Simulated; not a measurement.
**AlIr: single points about a listed cell**

How do energy, forces, pressure and gap of AlIr change under moves of single atoms, random distortions, further strains and shifts, swapped elements, other functionals? Each case is one self-consistent run.

Program: an electronic-structure code. Level of theory: DFT PBE, scalar-relativistic, plane waves, PAW. These are calculated values, not measurements.

## Step 1: The system as given

It takes space group Pm-3m (No. 221, cubic). Conventional cell: a = 2.995 Å, b = 2.995 Å, c = 2.995 Å, α = 90.00°, β = 90.00°, γ = 90.00°. Al (site symmetry m-3m) is surrounded by 8 Ir at 2.59 Å. Ir (site symmetry m-3m) is surrounded by 8 Al at 2.59 Å.

Structure file:

```cif
data_structure
_symmetry_space_group_name_H-M 'P 1'
_symmetry_Int_Tables_number 1
_cell_length_a 2.9946
_cell_length_b 2.9946
_cell_length_c 2.9946
_cell_angle_alpha 90.000
_cell_angle_beta 90.000
_cell_angle_gamma 90.000
_cell_volume 26.85
loop_
_atom_site_label
_atom_site_type_symbol
_atom_site_fract_x
_atom_site_fract_y
_atom_site_fract_z
_atom_site_occupancy
Al1 Al 0.00000 0.00000 0.00000 1
Ir1 Ir 0.50000 0.50000 0.50000 1
```

The structure comes from the Materials Project (structure only).

## Step 2: One element swapped, cell strained: Ir → Pt, first probe

The change: Pt takes all sites of Ir, and lengths are scaled by 0.989 as a first guess of the size; strain xx, yy, zz, yz, xz, xy = +3.7, +3.7, +3.7, +0.0, +0.0, +0.0 %.

The input, input.yaml:

```yaml
crystal:
  lattice:
    - [3.0698551033, 0.0, 0.0]
    - [0.0, 3.0698551033, 0.0]
    - [0.0, 0.0, 3.0698551033]
  atoms:
    - { symbol: Al, position: [0.0, 0.0, 0.0] }
    - { symbol: Pt, position: [0.5, 0.5, 0.5] }
basis:
  ecutwfc: 420
kpoints:
  mp_grid: { grid: [6, 6, 6] }
hamiltonian:
  xc: pbe
scf:
  occupations: { method: gaussian, width: 0.1 }
output:
  forces: true
  stress: true
  eigenvalues: true
```

Launch:

```
dft run input.yaml --threads 1 --pin off --max-ram 1331MiB --backend cpu --events-out ev --progress --plain --runs-dir out
```

The log of the run (excerpt; [...] marks lines left out):

```text
[...]
SCF converged after 6 iterations
Free energy (F): -13062.336492 eV
[...]
E sigma→0 (E₀):  -13062.333727 eV
Entropy (-TS):   -0.005531 eV (-2.765 meV/atom)
Fermi energy:    17.374383 eV
[...]
--- Forces (eV/Å), atoms counted from 1 ---
  atom   1  Al    -0.00000000     0.00000000    -0.00000000
  atom   2  Pt     0.00000000    -0.00000000    -0.00000000
[...]
--- Stress (GPa, compression-positive) ---
        4.167772       0.000000       0.000000
       -0.000000       4.167772       0.000000
        0.000000       0.000000       4.167772
  P = ⅓ Tr σ = 4.1678 GPa (41.678 kbar)
--- Band table (eV; the first three rows and the last of 20) ---
  k-point 0: bands = ["-81.5459", "-35.7705", "-35.7705", "-35.7705", "5.6465", "11.6374", "11.6374", "14.6982", "14.6982", "14.6982", "21.2850", "21.2850", "21.2850", "26.4431", "26.4431"]
[...]
```

Run time: 0.98 s. Hardware: 1 thread of an Arm CPU, shared host; peak memory 0.26 GiB.

## Step 3: Substitution of an element, cell strained: Ir → Pt

Changes to input.yaml since step 2:

```diff
@@ -11,3 +11,3 @@
 kpoints:
-  mp_grid: { grid: [6, 6, 6] }
+  mp_grid: { grid: [14, 14, 14] }
 hamiltonian:
```

Launch:

```
dft run input.yaml --threads 1 --pin off --max-ram 1331MiB --backend cpu --events-out ev --progress --plain --runs-dir out
```

The log of the run (excerpt; [...] marks lines left out):

```text
Warning: RAYON_NUM_THREADS=1 ignored (pool sized by the plan → 1); use --threads N
[...]
Pseudopotentials: kind: paw
Pseudopotential: Al, paw, valence charge 3, recommended cutoff 420 eV (normal), Al.paw
Pseudopotential: Pt, paw, valence charge 18, recommended cutoff 420 eV (normal), Pt.paw
Functional definition: PBE
[...]
Crystal: 2 atoms, lattice volume = 28.930 Å³
Basis set: ecut = 420 eV, 587 PW (Γ), exchange–correlation on 48×48×48 points (8 copies of the dense FFT grid, shifted against one another)
Bands: 15, of which v1, the nominal top of the filled ones, is band 11 counted from 1 (10 counted from 0)
Symmetry: 48 space group operations
Space group: Pm-3m (ITA 221), of the structure as read, at distance tolerance 3.1e-5 Å
k-points: 120 of 2744
[...]
SCF iter   1: F=—  HF=-13062.349497 eV  |F-HF|=—  |Δ(HF+E_count)|=         —  Δρ=1.77e-3  dr2=8.05e-4  ethr=1.77e-3  ⟨swp⟩=5.0  Hψ=8718  notcnv=0
[...]
SCF iter   6: F=-13062.350423 eV  HF=-13062.350423 eV  |F-HF|=5.00e-10  |Δ(HF+E_count)|=   2.44e-8  Δρ=1.96e-6  dr2=2.35e-10  ethr=9.19e-11  ⟨swp⟩=3.0  Hψ=6030  notcnv=0
[...]
SCF converged after 6 iterations
Free energy (F): -13062.350423 eV
[...]
E sigma→0 (E₀):  -13062.348347 eV
Entropy (-TS):   -0.004152 eV (-2.076 meV/atom)
Fermi energy:    17.383495 eV
[...]
--- Forces (eV/Å), atoms counted from 1 ---
  atom   1  Al    -0.00000000     0.00000000     0.00000000
  atom   2  Pt     0.00000000    -0.00000000     0.00000000
[...]
--- Stress (GPa, compression-positive) ---
        3.841436       0.000000       0.000000
       -0.000000       3.841436       0.000000
       -0.000000       0.000000       3.841436
  P = ⅓ Tr σ = 3.8414 GPa (38.414 kbar)
--- Band table (eV; the first three rows and the last of 120) ---
  k-point 0: bands = ["-81.5404", "-35.7654", "-35.7654", "-35.7654", "5.6463", "11.6411", "11.6411", "14.7017", "14.7017", "14.7017", "21.2838", "21.2838", "21.2838", "26.4426", "26.4426"]
[...]
```

Wall time 3.1 s (1 thread of an Arm CPU, shared host); peak memory 0.32 GiB.

## Step 4: A change within the space group

The change: strain xx, yy, zz, yz, xz, xy = -3.5, -3.5, -3.5, +0.0, +0.0, +0.0 %.

The input, input.yaml:

```yaml
crystal:
  lattice:
    - [2.8884577717, 0.0, 0.0]
    - [0.0, 2.8884577717, 0.0]
    - [0.0, 0.0, 2.8884577717]
  atoms:
    - { symbol: Al, position: [0.0, 0.0, 0.0] }
    - { symbol: Ir, position: [0.5, 0.5, 0.5] }
basis:
  ecutwfc: 420
kpoints:
  mp_grid: { grid: [14, 14, 14] }
hamiltonian:
  xc: pbe
scf:
  occupations: { method: gaussian, width: 0.1 }
output:
  forces: true
  stress: true
  eigenvalues: true
  populations: true
```

Launch:

```
dft run input.yaml --threads 1 --pin off --max-ram 1331MiB --backend cpu --events-out ev --progress --plain --runs-dir out
```

The log of the run (excerpt; [...] marks lines left out):

```text
Warning: RAYON_NUM_THREADS=1 ignored (pool sized by the plan → 1); use --threads N
[...]
[... 2 set-up lines as earlier in the session ...]
Pseudopotential: Ir, paw, valence charge 17, recommended cutoff 420 eV (normal), Ir.paw
[... 1 set-up line as earlier in the session ...]
[...]
Crystal: 2 atoms, lattice volume = 24.099 Å³
Basis set: ecut = 420 eV, 461 PW (Γ), exchange–correlation on 40×40×40 points (8 copies of the dense FFT grid, shifted against one another)
Bands: 14, of which v1, the nominal top of the filled ones, is band 10 counted from 1 (9 counted from 0)
[... 1 set-up line as earlier in the session ...]
Space group: Pm-3m (ITA 221), of the structure as read, at distance tolerance 2.9e-5 Å
k-points: 120 of 2744
[...]
SCF iter   1: F=—  HF=-12474.299891 eV  |F-HF|=—  |Δ(HF+E_count)|=         —  Δρ=2.53e-3  dr2=6.88e-4  ethr=1.77e-3  ⟨swp⟩=4.6  Hψ=8003  notcnv=0
[...]
SCF converged after 6 iterations
Free energy (F): -12474.299871 eV
[...]
E sigma→0 (E₀):  -12474.298829 eV
Entropy (-TS):   -0.002083 eV (-1.042 meV/atom)
Fermi energy:    21.751919 eV
[...]
--- Forces (eV/Å), atoms counted from 1 ---
  atom   1  Al    -0.00000000     0.00000000     0.00000000
  atom   2  Ir     0.00000000    -0.00000000    -0.00000000
[...]
--- Stress (GPa, compression-positive) ---
       39.811005       0.000000       0.000000
        0.000000      39.811005       0.000000
        0.000000       0.000000      39.811005
  P = ⅓ Tr σ = 39.8110 GPa (398.110 kbar)
--- Band table (eV; the first three rows and the last of 120) ---
  k-point 0: bands = ["-71.3774", "-28.2585", "-28.2585", "-28.2585", "8.2899", "14.8194", "14.8194", "19.5956", "19.5956", "19.5956", "26.1061", "26.1061", "26.1061", "31.8650"]
[...]
--- Löwdin populations: 2 sites ---
  site symbol       q [e]
     0     Al      3.0509
     1     Ir     16.7606
  spilling = 0.009425 (of n_electrons = 20.000000)
```

Run time: 2.9 s. Hardware: 1 thread of an Arm CPU, shared host; peak memory 0.31 GiB.

Site by site:

| atom | Löwdin electrons |
| --- | --- |
| Al1 | 3.05 |
| Ir2 | 16.76 |

The Löwdin counts miss 0.19 of the 20 electrons, which the atomic orbitals do not span, so they are no charges.

## Step 5: One atom moved

What differs from the listed cell: atom 2 (Ir) moved by 0.15 Å.

The input, input.yaml:

```yaml
crystal:
  lattice:
    - [2.99455485, 0.0, 0.0]
    - [0.0, 2.99455485, 0.0]
    - [0.0, 0.0, 2.99455485]
  atoms:
    - { symbol: Al, position: [0.0, 0.0, 0.0] }
    - { symbol: Ir, position: [0.5477065898, 0.5135879962, 0.4930306837] }
basis:
  ecutwfc: 420
kpoints:
  mp_grid: { grid: [12, 12, 12] }
hamiltonian:
  xc: pbe
scf:
  occupations: { method: gaussian, width: 0.1 }
output:
  forces: true
  stress: true
  eigenvalues: true
```

Launch:

```
dft run input.yaml --threads 1 --pin off --max-ram 1331MiB --backend cpu --events-out ev --progress --plain --runs-dir out
```

The log of the run (excerpt; [...] marks lines left out):

```text
Warning: RAYON_NUM_THREADS=1 ignored (pool sized by the plan → 1); use --threads N
[...]
[... 4 set-up lines as earlier in the session ...]
[...]
Crystal: 2 atoms, lattice volume = 26.853 Å³
Basis set: ecut = 420 eV, 515 PW (Γ), exchange–correlation on 48×48×48 points (8 copies of the dense FFT grid, shifted against one another)
Bands: 14, of which v1, the nominal top of the filled ones, is band 10 counted from 1 (9 counted from 0)
Symmetry: 1 space group operations
Space group: P1 (ITA 1), of the structure as read, at distance tolerance 3.0e-5 Å
k-points: 868 of 1728 (time reversal used)
[...]
SCF iter   1: F=—  HF=-12474.571324 eV  |F-HF|=—  |Δ(HF+E_count)|=         —  Δρ=2.79e-3  dr2=6.26e-4  ethr=1.77e-3  ⟨swp⟩=4.2  Hψ=56402  notcnv=0
[...]
SCF iter   6: F=-12474.571947 eV  HF=-12474.571947 eV  |F-HF|=2.36e-11  |Δ(HF+E_count)|=   5.90e-9  Δρ=1.32e-6  dr2=2.24e-10  ethr=3.31e-11  ⟨swp⟩=2.0  Hψ=37907  notcnv=0
[...]
SCF converged after 6 iterations
Free energy (F): -12474.571947 eV
[...]
E sigma→0 (E₀):  -12474.571028 eV
Entropy (-TS):   -0.001839 eV (-0.919 meV/atom)
Fermi energy:    19.010038 eV
[...]
--- Forces (eV/Å), atoms counted from 1 ---
  atom   1  Al     1.08119494     0.32877760    -0.16940871
  atom   2  Ir    -1.08119705    -0.32877866     0.16940929
[...]
--- Stress (GPa, compression-positive) ---
        6.232211       1.156118      -0.595678
        1.156118       7.339918      -0.181566
       -0.595678      -0.181566       7.423405
  P = ⅓ Tr σ = 6.9985 GPa (69.985 kbar)
--- Band table (eV; the first three rows and the last of 868) ---
  k-point 0: bands = ["-73.7201", "-30.5966", "-30.5950", "-30.5821", "6.7093", "13.0976", "13.1199", "17.1190", "17.1647", "17.1690", "23.2288", "23.2377", "23.2689", "28.8253"]
[...]
```

Run time: 31 s. Hardware: 1 thread of an Arm CPU, shared host; peak memory 0.62 GiB.

Sizes of the forces (eV/Å): Al1 1.14, Ir2 1.14.

## Step 6: Functional and cell changed: PBEsol

The change: strain xx, yy, zz, yz, xz, xy = -0.7, -0.7, -0.7, +0.0, +0.0, +0.0 %.

The input, input.yaml:

```yaml
crystal:
  lattice:
    - [2.9729641095, 0.0, 0.0]
    - [0.0, 2.9729641095, 0.0]
    - [0.0, 0.0, 2.9729641095]
  atoms:
    - { symbol: Al, position: [0.0, 0.0, 0.0] }
    - { symbol: Ir, position: [0.5, 0.5, 0.5] }
basis:
  ecutwfc: 420
kpoints:
  mp_grid: { grid: [14, 14, 14] }
hamiltonian:
  xc: pbesol
scf:
  occupations: { method: gaussian, width: 0.1 }
output:
  forces: true
  stress: true
  eigenvalues: true
```

Launch:

```
dft run input.yaml --threads 1 --pin off --max-ram 1331MiB --backend cpu --events-out ev --progress --plain --runs-dir out
```

The log of the run (excerpt; [...] marks lines left out):

```text
Warning: RAYON_NUM_THREADS=1 ignored (pool sized by the plan → 1); use --threads N
[...]
[... 3 set-up lines as earlier in the session ...]
Functional definition: PBEsol
[...]
Crystal: 2 atoms, lattice volume = 26.277 Å³
Basis set: ecut = 420 eV, 485 PW (Γ), exchange–correlation on 40×40×40 points (8 copies of the dense FFT grid, shifted against one another)
Bands: 14, of which v1, the nominal top of the filled ones, is band 10 counted from 1 (9 counted from 0)
[... 1 set-up line as earlier in the session ...]
Space group: Pm-3m (ITA 221), of the structure as read, at distance tolerance 3.0e-5 Å
k-points: 120 of 2744
[...]
SCF iter   1: F=—  HF=-12325.431416 eV  |F-HF|=—  |Δ(HF+E_count)|=         —  Δρ=3.19e-3  dr2=1.26e-3  ethr=1.77e-3  ⟨swp⟩=4.3  Hψ=7883  notcnv=0
[...]
SCF iter   6: F=-12325.431322 eV  HF=-12325.431322 eV  |F-HF|=5.46e-12  |Δ(HF+E_count)|=   1.20e-9  Δρ=4.30e-7  dr2=1.32e-11  ethr=1.85e-11  ⟨swp⟩=1.4  Hψ=5318  notcnv=0
[...]
SCF converged after 6 iterations
Free energy (F): -12325.431322 eV
[...]
E sigma→0 (E₀):  -12325.430345 eV
Entropy (-TS):   -0.001953 eV (-0.977 meV/atom)
Fermi energy:    19.407591 eV
[...]
--- Forces (eV/Å), atoms counted from 1 ---
  atom   1  Al    -0.00000000     0.00000000     0.00000000
  atom   2  Ir     0.00000000    -0.00000000    -0.00000000
[...]
--- Stress (GPa, compression-positive) ---
        4.233302      -0.000000       0.000000
        0.000000       4.233302       0.000000
       -0.000000       0.000000       4.233302
  P = ⅓ Tr σ = 4.2333 GPa (42.333 kbar)
--- Band table (eV; the first three rows and the last of 120) ---
  k-point 0: bands = ["-73.4177", "-30.2563", "-30.2563", "-30.2563", "6.8549", "13.3037", "13.3037", "17.5145", "17.5145", "17.5145", "23.6147", "23.6147", "23.6147", "29.2682"]
[...]
```

Wall time 2.4 s (1 thread of an Arm CPU, shared host); peak memory 0.31 GiB.

## Step 7: Functional and cell changed: r2SCAN

The change: strain xx, yy, zz, yz, xz, xy = -2.7, -2.7, -2.7, +0.0, +0.0, +0.0 %.

The input, input.yaml:

```yaml
crystal:
  lattice:
    - [2.9128933392, 0.0, 0.0]
    - [0.0, 2.9128933392, 0.0]
    - [0.0, 0.0, 2.9128933392]
  atoms:
    - { symbol: Al, position: [0.0, 0.0, 0.0] }
    - { symbol: Ir, position: [0.5, 0.5, 0.5] }
basis:
  ecutwfc: 500
kpoints:
  mp_grid: { grid: [14, 14, 14] }
hamiltonian:
  xc: r2scan
scf:
  occupations: { method: gaussian, width: 0.1 }
output:
  forces: true
  stress: true
  eigenvalues: true
```

Launch:

```
dft run input.yaml --threads 1 --pin off --max-ram 1331MiB --backend cpu --events-out ev --progress --plain --runs-dir out
```

The log of the run (excerpt; [...] marks lines left out):

```text
Warning: RAYON_NUM_THREADS=1 ignored (pool sized by the plan → 1); use --threads N
[...]
[... 1 set-up line as earlier in the session ...]
Pseudopotential: Al, paw, valence charge 3, recommended cutoff 500 eV (meta_gga), Al.paw
Pseudopotential: Ir, paw, valence charge 17, recommended cutoff 500 eV (meta_gga), Ir.paw
Functional definition: r2SCAN
[...]
Crystal: 2 atoms, lattice volume = 24.716 Å³
Basis set: ecut = 500 eV, 619 PW (Γ), exchange–correlation on 96×96×96 points (64 copies of the dense FFT grid, shifted against one another)
Bands: 14, of which v1, the nominal top of the filled ones, is band 10 counted from 1 (9 counted from 0)
[... 2 set-up lines as earlier in the session ...]
k-points: 120 of 2744
[...]
SCF iter   1: F=—  HF=-12491.024672 eV  |F-HF|=—  |Δ(HF+E_count)|=         —  Δρ=1.20e-2  dr2=4.58e-2  dr2_τ=8.87e-2  ethr=1.77e-3  ⟨swp⟩=5.5  Hψ=8458  notcnv=0
[...]
SCF iter   6: F=-12491.061319 eV  HF=-12491.061319 eV  |F-HF|=1.07e-10  |Δ(HF+E_count)|=   4.91e-8  Δρ=4.38e-6  dr2=2.32e-9  dr2_τ=5.33e-10  ethr=5.00e-10  ⟨swp⟩=5.2  Hψ=7169  notcnv=0
[...]
SCF converged after 6 iterations
Free energy (F): -12491.061319 eV
[...]
E sigma→0 (E₀):  -12491.060272 eV
Entropy (-TS):   -0.002093 eV (-1.047 meV/atom)
Fermi energy:    21.019225 eV
[...]
--- Forces (eV/Å), atoms counted from 1 ---
  atom   1  Al    -0.00000000     0.00000000     0.00000000
  atom   2  Ir     0.00000000    -0.00000000    -0.00000000
[...]
--- Stress (GPa, compression-positive) ---
       24.523453       0.000000       0.000000
       -0.000000      24.523453       0.000000
       -0.000000      -0.000000      24.523453
  P = ⅓ Tr σ = 24.5235 GPa (245.235 kbar)
--- Band table (eV; the first three rows and the last of 120) ---
  k-point 0: bands = ["-74.1764", "-30.4292", "-30.4292", "-30.4292", "7.1481", "14.0262", "14.0262", "18.7289", "18.7289", "18.7289", "25.6365", "25.6365", "25.6365", "31.5122"]
[...]
```

It took 6.2 s on 1 thread of an Arm CPU, shared host; peak memory 0.38 GiB.

## Step 8: Random moves and strain, cell strained

Against the listed cell: strain xx, yy, zz, yz, xz, xy = -2.3, +0.0, -2.1, +0.5, +3.0, +0.6 %; atoms moved by 0.25 Å root mean square, at most 0.25 Å.

The input, input.yaml:

```yaml
crystal:
  lattice:
    - [2.9266982371, 0.0165898339, 0.0898366455]
    - [0.0165898339, 2.9947345233, 0.01419419]
    - [0.0898366455, 0.01419419, 2.9303216485]
  atoms:
    - { symbol: Al, position: [0.0698000239, 0.0437193528, -0.0136414265] }
    - { symbol: Ir, position: [0.4301999761, 0.4562806472, 0.5136414265] }
basis:
  ecutwfc: 420
kpoints:
  mp_grid: { grid: [12, 12, 12] }
hamiltonian:
  xc: pbe
scf:
  occupations: { method: gaussian, width: 0.1 }
output:
  forces: true
  stress: true
  eigenvalues: true
```

Launch:

```
dft run input.yaml --threads 1 --pin off --max-ram 1331MiB --backend cpu --events-out ev --progress --plain --runs-dir out
```

The log of the run (excerpt; [...] marks lines left out):

```text
Warning: RAYON_NUM_THREADS=1 ignored (pool sized by the plan → 1); use --threads N
[...]
[... 4 set-up lines as earlier in the session ...]
[...]
Crystal: 2 atoms, lattice volume = 25.658 Å³
Basis set: ecut = 420 eV, 483 PW (Γ), exchange–correlation on 40×48×40 points (8 copies of the dense FFT grid, shifted against one another)
Bands: 14, of which v1, the nominal top of the filled ones, is band 10 counted from 1 (9 counted from 0)
[... 1 set-up line as earlier in the session ...]
Space group: P1 (ITA 1), of the structure as read, at distance tolerance 2.9e-5 Å
k-points: 868 of 1728 (time reversal used)
[...]
SCF iter   1: F=—  HF=-12473.126912 eV  |F-HF|=—  |Δ(HF+E_count)|=         —  Δρ=3.98e-3  dr2=2.32e-3  ethr=1.77e-3  ⟨swp⟩=4.8  Hψ=59285  notcnv=0
[...]
SCF iter   6: F=-12473.126563 eV  HF=-12473.126563 eV  |F-HF|=6.42e-9  |Δ(HF+E_count)|=   3.04e-8  Δρ=6.23e-6  dr2=9.73e-9  ethr=3.58e-10  ⟨swp⟩=2.1  Hψ=44686  notcnv=0
[...]
SCF converged after 6 iterations
Free energy (F): -12473.126563 eV
[...]
E sigma→0 (E₀):  -12473.124897 eV
Entropy (-TS):   -0.003332 eV (-1.666 meV/atom)
Fermi energy:    19.888425 eV
[...]
--- Forces (eV/Å), atoms counted from 1 ---
  atom   1  Al    -4.88539367    -4.14386808     2.79534118
  atom   2  Ir     4.88540043     4.14388785    -2.79535432
[...]
--- Stress (GPa, compression-positive) ---
       35.479840      23.721966     -19.433535
       23.721964      46.326183     -14.318919
      -19.433532     -14.318919      53.917946
  P = ⅓ Tr σ = 45.2413 GPa (452.413 kbar)
--- Band table (eV; the first three rows and the last of 868) ---
  k-point 0: bands = ["-72.7803", "-29.8077", "-29.7151", "-29.6029", "7.4010", "13.4078", "13.6368", "17.3978", "18.0513", "18.1554", "24.1520", "24.8767", "25.1935", "30.1475"]
[...]
```

Run time: 27 s. Hardware: 1 thread of an Arm CPU, shared host; peak memory 0.61 GiB.

## Step 9: Summary of results

```
step                                                case  energy (meV/atom)  pressure (GPa)  largest force (eV/Å)  gap on the mesh (eV)
   3  substitution of an element, cell strained: Ir → Pt                n/a             3.8                  0.00                  0.00
   4                     a change within the space group               +0.0            39.8                  0.00                  0.00
   5                                      one atom moved            -136.1*             7.0                  1.14                  0.00
   6                 functional and cell changed: PBEsol                n/a             4.2                  0.00                  0.00
   7                 functional and cell changed: r2SCAN                n/a            24.5                  0.00                  0.00
   8              random moves and strain, cell strained            +587.0*            45.2                  6.99                  0.00
```

Energies are counted from step 4, with the smearing taken to zero; a star marks another k mesh, which can shift energies by itself, so starred rows don't rank against the others. Other atoms or functionals have another zero of energy (n/a). A gap of 0.00 means none on the mesh at this level.

In words: Among the distorted cells of the listed formula and level the largest force, 6.99 eV/Å, comes in step 8, shared by 2 atoms. The distorted cells of the listed formula and level show no gap on the mesh. The runs treat Ir, Pt without spin-orbit coupling.
